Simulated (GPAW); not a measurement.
# SiO2 (P4_2/mnm) in GPAW: a series of runs

One crystal, SiO2, is run at these levels: PBEsol+D3(BJ)+ATM, PBEsol+D4; tasks: relaxation of cell and atoms.

Program: GPAW 26.7.0. These are calculated values, not measurements. Logs are shortened: lines on timing, memory, paths and dates and some standing lists are left out, and cuts for length are marked. The log counts tension as positive stress, the text compression.

### 1 Starting point

The structure is tetragonal, space group P4_2/mnm (No. 136). The conventional cell has a = 4.233 Å, b = 4.233 Å, c = 2.693 Å, α = 90.00°, β = 90.00°, γ = 90.00°. Si (site symmetry mmm) is surrounded by 6 O at 1.78 to 1.84 Å. O (site symmetry m2m) is surrounded by 3 Si at 1.78 to 1.84 Å.

The cell comes from a database or a generator and needn't be the stable form of this composition.

### 2 Relaxation of cell and atoms, PBEsol+D3(BJ)+ATM

File run.py:

```python
from ase import Atoms
from ase.calculators.mixing import SumCalculator
from ase.filters import FrechetCellFilter
from ase.io import write
from ase.optimize import BFGS
from dftd3.ase import DFTD3
from gpaw import GPAW, PW, setup_paths

setup_paths.insert(0, '.')

atoms = Atoms(['Si', 'Si', 'O', 'O', 'O', 'O'],
              cell=[[4.233169, 0.0, 0.0],
                    [0.0, 4.233169, 0.0],
                    [0.0, 0.0, 2.693495]],
              scaled_positions=[[0.0, 0.0, 0.0],
                                [0.5, 0.5, 0.5],
                                [0.806839, 0.193161, 0.5],
                                [0.306839, 0.306839, 0.0],
                                [0.193161, 0.806839, 0.5],
                                [0.693161, 0.693161, 0.0]],
              pbc=True)

calc = GPAW(mode=PW(800),
            xc='PBEsol',
            kpts={'size': (5, 5, 7), 'gamma': True},
            occupations={'name': 'fermi-dirac', 'width': 0.05},
            nbands=30,
            convergence={'density': 1e-05, 'forces': 0.0001},
            maxiter=150,
            txt='gpaw.txt')
atoms.calc = SumCalculator([calc, DFTD3(damping='d3bj', params_tweaks=dict(method='pbesol', atm=True))])
opt = BFGS(FrechetCellFilter(atoms), trajectory='relax.traj', logfile='-')
done = opt.run(fmax=0.02, steps=60)
calc.write('gs.gpw')
write('result.traj', atoms)
print('Converged:', done)
print('Cell:', atoms.cell.cellpar().round(4))
print('Volume:', round(atoms.get_volume(), 4))
print(atoms.get_scaled_positions().round(5))
```

Potentials or basis: PAW data sets generated in the run's folder for this functional, pw.

Launch:

```bash
gpaw-setup -f PBEsol O Si
OMP_NUM_THREADS=1 python run.py
```

gpaw.txt:

```text
__  _  _
 | _ |_)|_||  |
 |__||  | ||/\| - 26.7.0

Input parameters:
  mode=PW(ecut=800.0),
  convergence={'density': 1e-05, 'forces': 0.0001},
  kpts=MonkhorstPack(size=(5, 5, 7), gamma=True),
  maxiter=150,
  nbands=30,
  occupations=Occupations(name='fermi-dirac', width=0.05),
  xc=XC(name='PBEsol')

Diagonalizing LCAO Hamiltonian
Converting LCAO to pw mode
    .---------.
   /|         |
  / |O        |
 *  .--Si-----.
 | /      O  /
 |/  O      /
 Si--------*

Atoms  # Å, Bohr magnetons
|   | symbol |        x |        y |        z |    initial magnetic moments |
|---|--------|----------|----------|----------|-----------------------------|
| 0 |     Si | 0.000000 | 0.000000 | 0.000000 | ( 0.0000,  0.0000,  0.0000) |
| 1 |     Si | 2.116585 | 2.116585 | 1.346747 | ( 0.0000,  0.0000,  0.0000) |
| 2 |      O | 3.415486 | 0.817683 | 1.346747 | ( 0.0000,  0.0000,  0.0000) |
| 3 |      O | 1.298901 | 1.298901 | 0.000000 | ( 0.0000,  0.0000,  0.0000) |
| 4 |      O | 0.817683 | 3.415486 | 1.346747 | ( 0.0000,  0.0000,  0.0000) |
| 5 |      O | 2.934268 | 2.934268 | 0.000000 | ( 0.0000,  0.0000,  0.0000) |

Unit cell  # Å
| periodic |        x |        y |        z |  lengths |    angles |
|----------|----------|----------|----------|----------|-----------|
|      yes | 4.233169 | 0.000000 | 0.000000 | 4.233169 | 90.000000 |
|      yes | 0.000000 | 4.233169 | 0.000000 | 4.233169 | 90.000000 |
|      yes | 0.000000 | 0.000000 | 2.693495 | 2.693495 | 90.000000 |

Number of symmetries: 8
Symmetry operations  # r_c * U_cc + t_c -> r_c
|   | kind |            matrix            |
|---|------|------------------------------|
| 0 |  E   |  1, 0, 0,  0, 1, 0,  0, 0, 1 |
| 1 |  σ   |  1, 0, 0,  0, 1, 0,  0, 0,-1 |
| 2 |  σ   |  0, 1, 0,  1, 0, 0,  0, 0, 1 |
| 3 |  C2  |  0, 1, 0,  1, 0, 0,  0, 0,-1 |
| 4 |  σ   |  0,-1, 0, -1, 0, 0,  0, 0, 1 |
| 5 |  C2  |  0,-1, 0, -1, 0, 0,  0, 0,-1 |
| 6 |  C2  | -1, 0, 0,  0,-1, 0,  0, 0, 1 |
| 7 |  i   | -1, 0, 0,  0,-1, 0,  0, 0,-1 |
[... 190 lines left out ...]
Gap: 5.016 eV
Transition (v -> c):
  (s=0, k=0, n=15, [0.00, 0.00, 0.00]) -> (s=0, k=0, n=16, [0.00, 0.00, 0.00])
No difference between direct/indirect transitions

Stress tensor  # eV/Ang^3
|         x |         y |        z |
|-----------|-----------|----------|
|  0.019469 | -0.000000 | 0.000000 |
| -0.000000 |  0.019469 | 0.000000 |
|  0.000000 |  0.000000 | 0.013703 |

Forces  # eV/Ang
|        x |        y |       z |
|----------|----------|---------|
|  0.00000 |  0.00000 | 0.00000 |  # Si   0
|  0.00000 |  0.00000 | 0.00000 |  # Si   1
[... 1260 lines left out ...]
|      yes |  0.000000 |  4.193735 | -0.000000 | 4.193735 | 90.000000 |
|      yes | -0.000000 | -0.000000 |  2.686002 | 2.686002 | 90.000000 |

Number of symmetries: 8
Symmetry operations  # r_c * U_cc + t_c -> r_c
|   | kind |            matrix            |
|---|------|------------------------------|
| 0 |  E   |  1, 0, 0,  0, 1, 0,  0, 0, 1 |
| 1 |  σ   |  1, 0, 0,  0, 1, 0,  0, 0,-1 |
| 2 |  σ   |  0, 1, 0,  1, 0, 0,  0, 0, 1 |
| 3 |  C2  |  0, 1, 0,  1, 0, 0,  0, 0,-1 |
| 4 |  σ   |  0,-1, 0, -1, 0, 0,  0, 0, 1 |
| 5 |  C2  |  0,-1, 0, -1, 0, 0,  0, 0,-1 |
| 6 |  C2  | -1, 0, 0,  0,-1, 0,  0, 0, 1 |
| 7 |  i   | -1, 0, 0,  0,-1, 0,  0, 0,-1 |
[... 133 lines left out ...]
SCF iterations
|iter     | |      energy | eigst |  dens |force |
|---------|-|-------------|-------|-------|------|
|iter:   1| |  -49.496406 | -2.74 |       |      |
|iter:   2| |  -49.496164 | -5.68 | -2.54 |      |
|iter:   3| |  -49.494746c| -4.34 | -2.57 |      |
|iter:   4| |  -49.494736c| -5.94 | -3.27 |      |
|iter:   5| |  -49.494737c| -7.26 | -3.77 |      |
|iter:   6| |  -49.494737c| -8.49c| -4.54 |      |
|iter:   7| |  -49.494737c| -8.90c| -5.02c|      |
|iter:   8| |  -49.494737c| -9.51c| -5.54c|-3.60 |
|iter:   9| |  -49.494737c|-10.83c| -6.47c|-4.66c|

Converged in 9 steps
Energy contributions relative to reference atoms: (reference = -23879.261166)

Energy contributions:
  Kinetic:          47.052991
  Coulomb:         -40.793146
  Zero:              0.828105
  External:          0.000000
  Xc:              -56.582687
  Entropy:          -0.000000
  Spinorbit:         0.000000
  ----------------------------
  Free energy:     -49.494737
  Extrapolated:    -49.494737
[... 58 lines left out ...]
Atoms  # Å, Bohr magnetons
|   | symbol |        x |        y |         z |    initial magnetic moments |
|---|--------|----------|----------|-----------|-----------------------------|
| 0 |     Si | 0.000000 | 0.000000 |  0.000000 | ( 0.0000,  0.0000,  0.0000) |
| 1 |     Si | 2.096264 | 2.096264 |  1.343660 | ( 0.0000,  0.0000,  0.0000) |
| 2 |      O | 3.377661 | 0.814867 |  1.343660 | ( 0.0000,  0.0000,  0.0000) |
| 3 |      O | 1.281397 | 1.281397 | -0.000000 | ( 0.0000,  0.0000,  0.0000) |
| 4 |      O | 0.814867 | 3.377661 |  1.343660 | ( 0.0000,  0.0000,  0.0000) |
| 5 |      O | 2.911131 | 2.911131 | -0.000000 | ( 0.0000,  0.0000,  0.0000) |

Unit cell  # Å
| periodic |         x |         y |         z |  lengths |    angles |
|----------|-----------|-----------|-----------|----------|-----------|
|      yes |  4.192528 | -0.000000 | -0.000000 | 4.192528 | 90.000000 |
|      yes | -0.000000 |  4.192528 | -0.000000 | 4.192528 | 90.000000 |
|      yes | -0.000000 | -0.000000 |  2.687321 | 2.687321 | 90.000001 |

Number of symmetries: 8
Symmetry operations  # r_c * U_cc + t_c -> r_c
|   | kind |            matrix            |
|---|------|------------------------------|
| 0 |  E   |  1, 0, 0,  0, 1, 0,  0, 0, 1 |
| 1 |  σ   |  1, 0, 0,  0, 1, 0,  0, 0,-1 |
| 2 |  σ   |  0, 1, 0,  1, 0, 0,  0, 0, 1 |
| 3 |  C2  |  0, 1, 0,  1, 0, 0,  0, 0,-1 |
| 4 |  σ   |  0,-1, 0, -1, 0, 0,  0, 0, 1 |
| 5 |  C2  |  0,-1, 0, -1, 0, 0,  0, 0,-1 |
| 6 |  C2  | -1, 0, 0,  0,-1, 0,  0, 0, 1 |
| 7 |  i   | -1, 0, 0,  0,-1, 0,  0, 0,-1 |
[... 133 lines left out ...]
SCF iterations
|iter     | |      energy | eigst |  dens |force |
|---------|-|-------------|-------|-------|------|
|iter:   1| |  -49.496207 | -3.03 |       |      |
|iter:   2| |  -49.495990 | -6.05 | -2.61 |      |
|iter:   3| |  -49.494790c| -4.39 | -2.64 |      |
|iter:   4| |  -49.494794c| -6.03 | -3.39 |      |
|iter:   5| |  -49.494798c| -7.76c| -3.88 |      |
|iter:   6| |  -49.494798c| -7.61c| -4.67 |      |
|iter:   7| |  -49.494798c| -8.75c| -5.24c|      |
|iter:   8| |  -49.494798c| -9.64c| -5.72c|-3.77 |
|iter:   9| |  -49.494798c|-10.78c| -6.59c|-4.73c|

Converged in 9 steps
Energy contributions relative to reference atoms: (reference = -23879.261166)

Energy contributions:
  Kinetic:          46.952969
  Coulomb:         -40.709365
  Zero:              0.828242
  External:          0.000000
  Xc:              -56.566644
  Entropy:          -0.000000
  Spinorbit:         0.000000
  ----------------------------
  Free energy:     -49.494798
  Extrapolated:    -49.494798
[... 40 lines left out ...]
Forces  # eV/Ang
|        x |        y |       z |
|----------|----------|---------|
|  0.00000 |  0.00000 | 0.00000 |  # Si   0
|  0.00000 |  0.00000 | 0.00000 |  # Si   1
| -0.01260 |  0.01260 | 0.00000 |  # O    2
| -0.01260 | -0.01260 | 0.00000 |  # O    3
|  0.01260 | -0.01260 | 0.00000 |  # O    4
|  0.01260 |  0.01260 | 0.00000 |  # O    5

# Writing to gs.gpw (mode='')
```

stdout:

```text
Step          Energy          fmax
BFGS:    0      -50.449256        0.297806
BFGS:    1      -50.452598        0.274269
BFGS:    2      -50.466325        0.091355
BFGS:    3      -50.466572        0.081583
BFGS:    4      -50.467087        0.057099
BFGS:    5      -50.467352        0.052537
BFGS:    6      -50.467716        0.041862
BFGS:    7      -50.467831        0.016005
Converged: True
Cell: [ 4.1925  4.1925  2.6873 90.     90.     90.    ]
Volume: 47.2358
[[0.      0.      0.     ]
 [0.5     0.5     0.5    ]
 [0.80564 0.19436 0.5    ]
 [0.30564 0.30564 0.     ]
 [0.19436 0.80564 0.5    ]
 [0.69436 0.69436 0.     ]]
```

It took 10 min on 1 thread of Intel Xeon at 2.50GHz (Skylake/Cascade Lake), shared host; peak memory 0.38 GiB.

What came out:

* Free energy: -50.4678 eV
* Relaxed volume: 7.87 Å³/atom
* Relaxed cell: a = 4.193 Å, b = 4.193 Å, c = 2.687 Å, α = 90.00°, β = 90.00°, γ = 90.00°
* Space group after relaxing (to 0.05 Å): P4_2/mnm (No. 136)
* Energy gained by relaxing: 3.1 meV/atom
* Ionic steps: 8
* Pressure after relaxing: 0.1 GPa
* Largest force after relaxing: 0.016 eV/Å
* Band gap on the k mesh: 5.32 eV, direct
* Dispersion energy per atom: -0.162 eV

Forces on the atoms (eV/Å):
```
Si   0.000  0.000  0.000
Si   0.000  0.000  0.000
O   -0.011  0.011  0.000
O   -0.011 -0.011  0.000
O    0.011 -0.011  0.000
O    0.011  0.011  0.000
```

Stress tensor (GPa, compression positive):
```
0.11 0.00 0.00
0.00 0.11 0.00
0.00 0.00 0.03
```

The path:
| step | energy change (eV) | largest force (eV/Å) | pressure (GPa) | volume (Å³) |
| --- | --- | --- | --- | --- |
| 1 | 0.0000 | 0.0580 | -5.65 | 48.27 |
| 2 | -0.0033 | 0.0471 | -5.13 | 48.17 |
| 3 | -0.0171 | 0.0359 | 0.08 | 47.27 |
| 4 | -0.0173 | 0.0174 | 0.02 | 47.28 |
| 5 | -0.0178 | 0.0420 | 0.10 | 47.28 |
| 6 | -0.0181 | 0.0530 | 0.16 | 47.27 |
| 7 | -0.0185 | 0.0423 | 0.17 | 47.24 |
| 8 | -0.0186 | 0.0162 | 0.08 | 47.24 |

Final structure:
```xyz
6
Lattice="4.1925 0.0000 0.0000 0.0000 4.1925 0.0000 0.0000 0.0000 2.6873" Properties=species:S:1:pos:R:3 pbc="T T T"
Si    0.0000    0.0000    0.0000
Si    2.0963    2.0963    1.3437
O     3.3777    0.8149    1.3437
O     1.2814    1.2814    0.0000
O     0.8149    3.3777    1.3437
O     2.9111    2.9111    0.0000
```

Levels at points of the mesh, in eV from the valence-band top:
| k point | band 12 | band 13 | band 14 | band 15 | band 16 | band 17 | band 18 | band 19 | band 20 | band 21 |
| --- | --- | --- | --- | --- | --- | --- | --- | --- | --- | --- |
| (0.00, 0.00, 0.00) | -3.13 | -2.48 | -0.85 | -0.85 | 0.00 | 5.32 | 6.42 | 8.21 | 8.21 | 10.81 |

Caveat: the real-space grid changes only in steps as the cell moves. A hybrid or GW would open this gap; PBEsol tends to underestimate it.

### 3 Relaxation of cell and atoms, PBEsol+D4

run.py, as its differences from that of step 2:

```diff
@@ -5,3 +5,3 @@
 from ase.optimize import BFGS
-from dftd3.ase import DFTD3
+from dftd4.ase import DFTD4
 from gpaw import GPAW, PW, setup_paths
@@ -30,3 +30,3 @@
             txt='gpaw.txt')
-atoms.calc = SumCalculator([calc, DFTD3(damping='d3bj', params_tweaks=dict(method='pbesol', atm=True))])
+atoms.calc = SumCalculator([calc, DFTD4(method='pbesol')])
 opt = BFGS(FrechetCellFilter(atoms), trajectory='relax.traj', logfile='-')
```

Potentials or basis: PAW data sets generated in the run's folder for this functional, pw.

Launch:

```bash
gpaw-setup -f PBEsol O Si
OMP_NUM_THREADS=1 python run.py
```

Wall time 11 min (1 thread of Intel Xeon at 2.50GHz (Skylake/Cascade Lake), shared host); peak memory 0.38 GiB.

The run converged. Its results:

```
Free energy                            : -50.4000 eV
Relaxed volume                         : 7.88 Å³/atom
Relaxed cell                           : a = 4.193 Å, b = 4.193 Å, c = 2.688 Å, α = 90.00°, β = 90.00°, γ = 90.00°
Space group after relaxing (to 0.05 Å) : P4_2/mnm (No. 136)
Energy gained by relaxing              : 3.0 meV/atom
Ionic steps                            : 8
Pressure after relaxing                : 0.1 GPa
Largest force after relaxing           : 0.016 eV/Å
Band gap on the k mesh                 : 5.31 eV, direct
Dispersion energy per atom             : -0.151 eV
```

Forces on the atoms (eV/Å):
```
Si   0.000  0.000  0.000
Si   0.000  0.000  0.000
O   -0.011  0.011  0.000
O   -0.011 -0.011  0.000
O    0.011 -0.011  0.000
O    0.011  0.011  0.000
```

Stress tensor (GPa, compression positive):
```
0.11 0.00 0.00
0.00 0.11 0.00
0.00 0.00 0.02
```

The path:
```
step  energy change (eV)  largest force (eV/Å)  pressure (GPa)  volume (Å³)
   1              0.0000                0.0572           -5.51        48.27
   2             -0.0032                0.0463           -5.00        48.17
   3             -0.0162                0.0360            0.08        47.29
   4             -0.0165                0.0175            0.03        47.31
   5             -0.0170                0.0422            0.13        47.30
   6             -0.0172                0.0527            0.18        47.29
   7             -0.0176                0.0409            0.18        47.26
   8             -0.0178                0.0156            0.08        47.26
```

Final structure:
```xyz
6
Lattice="4.1931 0.0000 0.0000 0.0000 4.1931 0.0000 0.0000 0.0000 2.6878" Properties=species:S:1:pos:R:3 pbc="T T T"
Si    0.0000    0.0000    0.0000
Si    2.0966    2.0966    1.3439
O     3.3782    0.8149    1.3439
O     1.2816    1.2816    0.0000
O     0.8149    3.3782    1.3439
O     2.9115    2.9115    0.0000
```

Levels at points of the mesh, in eV from the valence-band top:
```tsv
k point	band 13	band 14	band 15	band 16	band 17	band 18	band 19	band 20
(0.00, 0.00, 0.00)	-2.48	-0.85	-0.85	0.00	5.31	6.42	8.20	8.20
```

Caveat: the real-space grid changes only in steps as the cell moves.
